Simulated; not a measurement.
# W2B (BW2-type): equation of state

One table from this session's results is given with a row withheld; the runs are named, their logs left out.

Method: DFT r²SCAN, scalar-relativistic, plane waves, PAW.

**The system as given**

The structure is tetragonal, space group I4/mcm (No. 140). The conventional cell has a = 5.566 Å, b = 5.566 Å, c = 4.751 Å, α = 90.00°, β = 90.00°, γ = 90.00°. B (site symmetry 422) has 2 B at 2.38 Å and 8 W at 2.38 Å as nearest neighbours. Around W (site symmetry m2m) lie 4 B at 2.38 Å and 3 W at 2.68 to 2.69 Å.

Structure file:

```
B W
1.0
    -2.78293    2.78293    2.37568
     2.78293   -2.78293    2.37568
     2.78293    2.78293   -2.37568
B W
2 4
Cartesian
  0.0000 0.0000 1.1878
  0.0000 0.0000 3.5635
  0.9474 3.7303 0.0000
  1.8356 0.9474 0.0000
  1.8356 -0.9474 2.3757
  0.9474 1.8356 2.3757
```

An earlier run at r²SCAN left this cell at 12.266 Å³/atom and 0.01 GPa (8×8×8 mesh).

Volume factors to run: 0.980, 1.020, 0.960, 1.040, 1.070.

The first run:

Contents of input.yaml:

```yaml
crystal:
  lattice:
    - [-2.7642523059, 2.7642523059, 2.3597345055]
    - [2.7642523059, -2.7642523059, 2.3597345055]
    - [2.7642523059, 2.7642523059, -2.3597345055]
  atoms:
    - { symbol: B, position: [0.25, 0.25, 0.0] }
    - { symbol: B, position: [0.75, 0.75, 0.0] }
    - { symbol: W, position: [0.6702103159, 0.1702103159, 0.8404206318] }
    - { symbol: W, position: [0.1702103159, 0.3297896841, 0.5] }
    - { symbol: W, position: [0.3297896841, 0.8297896841, 0.1595793682] }
    - { symbol: W, position: [0.8297896841, 0.6702103159, 0.5] }
basis:
  ecutwfc: 500
  ecutrho_ratio: 4
kpoints:
  mp_grid: { grid: [8, 8, 8] }
hamiltonian:
  xc: r2scan
scf:
  occupations: { method: gaussian, width: 0.05 }
output:
  forces: true
  stress: true
  eigenvalues: true
relax:
  f_tol: 0.01
  max_steps: 40
  cell: { stress_tol: 0.1, fix: [volume] }
```

Launch:

```console
dft run input.yaml --threads 4 --pin off --max-ram 7168MiB --backend cpu --events-out ev --progress --plain --runs-dir out
```

Steps of the session up to this table: At 0.980 of the relaxed volume; Scaling the volume by 1.020; Volume × 0.960; Scaling the volume by 1.040; Volume × 1.070.

One of the session's tables, all rows but one given; the rest of the session is left out.

It belongs to the step «Energy and pressure against volume». 

| volume (Å³/atom) | energy (meV/atom) | pressure (GPa) |
| --- | --- | --- |
| 11.775 | 22.86 | 15.40 |
| 12.021 | 5.54 | 7.32 |
| 12.266 | 0.00 | 0.01 |
| 12.511 | ? | ? |
| 12.757 | 19.80 | -12.53 |
| 13.125 | 57.77 | -20.35 |

Q: Estimate the row for volume (Å³/atom) = 12.511 from the others.

Worked estimate for «energy (meV/atom)». A straight line through the neighbours (12.266, 0.00) and (12.757, 19.80) gives 0.00 + (19.80 − 0.00) × (12.511 − 12.266) / (12.757 − 12.266) = 9.88; a parabola fitted to 4 rows on both sides gives 5.27.

As computed: energy (meV/atom): 5.09; pressure (GPa): -6.59. In «energy (meV/atom)» the line misses by +4.79 and the parabola by +0.18.

Wall time of the runs with 6 atoms in the input, where recorded: r2SCAN fixed-volume relaxation (5 runs), 20 to 24 s each; r2SCAN single point, 39 s. They ran on 4 threads of Arm Neoverse V2. This isn't a like-for-like benchmark. The hosts were shared with other jobs. The program was a development build.
